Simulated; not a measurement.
## Sensitivity of the gradients in MgRh₂O₄ to the input

Cell: a Materials Project structure (computed, not necessarily an observed phase), taken as it stands.

```cif
data_MgRh2O4
_symmetry_space_group_name_H-M 'Fd-3m:1'
_symmetry_Int_Tables_number 227
_cell_length_a 8.5558
_cell_length_b 8.5558
_cell_length_c 8.5558
_cell_angle_alpha 90.000
_cell_angle_beta 90.000
_cell_angle_gamma 90.000
loop_
_atom_site_label
_atom_site_type_symbol
_atom_site_symmetry_multiplicity
_atom_site_Wyckoff_symbol
_atom_site_fract_x
_atom_site_fract_y
_atom_site_fract_z
Mg Mg 8 a 0.7500 0.7500 0.2500
Rh Rh 16 d 0.3750 0.3750 0.6250
O O 32 e 0.6150 0.8850 0.1150
```

One atom of each set is listed; the run and its k-mesh use a cell of 14 atoms with edges of 6.05, 6.05, 6.05 Å.

Reference run. Level of theory: DFT, PBE, plane waves and PAW, scalar-relativistic, 420 eV cutoff, Γ-centred 4×4×4 k-points, Fermi–Dirac smearing 0.02 eV.

Question: The input is changed as follows: `basis.ecutwfc`: not typed → 14.7 Ry. What happens to V_zz (10²¹ V/m²) and η?

Answer: 

| site | V_zz reference | η reference | V_zz changed | η changed |
| --- | --- | --- | --- | --- |
| Rh | -2.91 | 0.00 | -1.93 | 0.00 |
| O | -1.91 | 0.00 | -1.25 | 0.00 |

The largest change of V_zz is on Rh, from -2.91 to -1.93. In per cent, |V_zz| changes by -34 on Rh, -35 on O (all sites that start above 0.5). Sites without a gradient aren't listed. Its pressure is -5 GPa, against 4 GPa in the reference run. SCF iterations: 7 and 9. New warnings: cutoff below recommended. In the changed run the cutoff of 200 eV lies below the one recommended for these PAW files, so its values aren't converged ones.

On the reference run: Without spin–orbit coupling (the program notes it for Rh) the gradients can shift by some per cent, and by up to a factor of two, as the program warns. With these PAW files V_zz is typically within 2 to 3 % of all-electron values, but misses above 10 % occur on Rh.

Time and hardware: of two timed runs behind this (inputs of 14 atoms), the shorter took 3 s of wall time and the longer 5.5 s, on one thread of Intel Xeon Platinum 8488C (Sapphire Rapids). Launch command: `dft run input.yaml --threads 1 --pin off --max-ram 2560MiB --backend cpu --events-out ev --progress --plain --runs-dir out`. The hosts were shared with other jobs. The program was a development build.
